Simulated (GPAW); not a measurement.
Cu:

```
Cu
1.0
     0.00000    1.80750    1.80750
     1.80750    0.00000    1.80750
     1.80750    1.80750    0.00000
Cu
1
Direct
  0.00000 0.00000 0.00000
```

| Quantity | Value |
| --- | --- |
| Program | GPAW 26.7.0 |
| Task | relaxation of cell and atoms |
| Functional | PBEsol |
| Potentials or basis | PAW data sets generated in the run's folder for this functional |
| Cutoff | 600 eV |
| Basis | pw |
| k mesh | 13 × 13 × 13 |
| Occupations | fermi-dirac, width 0.05 eV |
| Spin | no spin polarisation |

At the start: pressure -4.7 GPa; volume 11.81 Å³/atom.

Task: How do energy, volume and symmetry change on relaxing?

Result: Over 3 steps the energy falls by 5.0 meV/atom and the volume is 11.44 Å³/atom (-3.1 %); space group Fm-3m (No. 225, to 0.05 Å).

The path:
| step | energy change (eV) | largest force (eV/Å) | pressure (GPa) | volume (Å³) |
| --- | --- | --- | --- | --- |
| 1 | 0.0000 | 0.0000 | -4.74 | 11.81 |
| 2 | -0.0038 | 0.0000 | -2.56 | 11.63 |
| 3 | -0.0050 | 0.0000 | 0.13 | 11.44 |

Final structure:
```
Cu
1.0
     0.00000    1.78833    1.78833
     1.78833    0.00000    1.78833
     1.78833    1.78833    0.00000
Cu
1
Direct
  0.00000 0.00000 0.00000
```

Caveat: with this Cu data set, volumes or pressures lay over 1.5 % or 2 GPa off other programs in two to four cells of ten; the real-space grid changes only in steps as the cell moves.

Timing: the PBEsol cell relaxation behind this took 32 s of wall time on one thread of Arm Neoverse V1. The host was shared with other jobs, which can slow a run.
